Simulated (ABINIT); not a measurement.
Crystal: SrSi.

```
Sr Si
1.0
     2.41500   -5.66500    0.00000
     2.41500    5.66500    0.00000
     0.00000    0.00000    4.04000
Sr Si
2 2
Direct
  0.36000 0.64000 0.25000
  0.64000 0.36000 0.75000
  0.06600 0.93400 0.25000
  0.93400 0.06600 0.75000
```

| Property | Result |
| --- | --- |
| Program | ABINIT 10.8.3 (patched build) |
| Task | single point |
| Functional | PBEsol |
| Potentials or basis | PseudoDojo NC SR PBEsol v0.4.1 standard |
| Cutoff | 762 eV |
| k mesh | 4 × 4 × 5 |
| Occupations | fermi-dirac, width 0.05 eV |
| Spin | no spin polarisation |

On this cell: pressure -2.0 GPa; largest force 0.334 eV/Å; band gap on the k mesh none (metal or under the smearing width).

The same run follows on a disturbed copy (atoms moved at random):

```
Sr Si
1.0
     2.41500   -5.66500    0.00000
     2.41500    5.66500    0.00000
     0.00000    0.00000    4.04000
Sr Si
2 2
Direct
  0.34632 0.62407 0.24263
  0.63172 0.34950 0.70872
  0.05966 0.91891 0.26581
  0.96192 0.10892 0.74508
```

Problem. What changes?

Solution. The energy (extrapolated to zero smearing) moves by +67.6 meV/atom; pressure -1.5 GPa; largest force 1.387 eV/Å; band gap on the k mesh none (metal or under the smearing width).

Forces on the atoms (eV/Å):
```
Sr   0.634 -0.033 -0.066
Sr   0.045  0.127  0.612
Si   0.166  0.992 -0.714
Si  -0.845 -1.086  0.168
```

Stress tensor (GPa, compression positive):
```
-0.99 -0.29  0.05
-0.29 -2.44 -0.04
 0.05 -0.04 -1.18
```

Caveats: the cutoff is short for stress, so the pressure is rough.

Of two timed runs behind this (PBEsol single point; inputs of 4 atoms), the shorter took 87 s of wall time and the longer 2.6 min, on one thread of AMD EPYC 7R43 (Zen 3) or Intel Xeon Platinum 8488C (Sapphire Rapids). Launch command: `abinit run.abi > log 2>&1`. The hosts were shared with other jobs, which can slow a run.
